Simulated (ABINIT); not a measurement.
The system is PIr2.

```
CELL_PARAMETERS angstrom
0.00000 2.76750 2.76750
2.76750 0.00000 2.76750
2.76750 2.76750 0.00000
ATOMIC_POSITIONS crystal
Ir 0.75000 0.75000 0.75000
Ir 0.25000 0.25000 0.25000
P 0.00000 0.00000 0.00000
```

Base run:

```yaml
Program: ABINIT 10.8.3 (patched build)
Functional: HCTH407
Potentials_or_basis: JTH PAW PBE v2.0
Cutoff: 544 eV
k_mesh: 8 × 8 × 8
Occupations: fermi-dirac, width 0.05 eV
Spin: no spin polarisation
```

Its results: band gap on the k mesh none (metal or under the smearing width); pressure -5.7 GPa.

Q: After a change of settings the same cell gave: band gap on the k mesh none (metal or under the smearing width); pressure -2.7 GPa. Which change was it?
A. functional from HCTH407 to SOGGA
B. functional from HCTH407 to RPBE
C. functional from HCTH407 to BP86

A: A.

Caveats: the PAW data sets were made with another functional, which shifts forces and pressure a little; spin-orbit coupling is left out, which moves the levels of the heavy elements.

Runs at the PBE level aren't shown here.

Wall time of the runs with 3 atoms in the input: RPBE band structure, 75 s; SOGGA band structure, 76 s; HCTH407 band structure, 87 s; BP86 band structure, 1.9 min. They ran on one thread of AMD EPYC 9R14 (Zen 4). The times give a sense of scale, and aren't a controlled comparison. The hosts were shared with other jobs, which can slow a run.
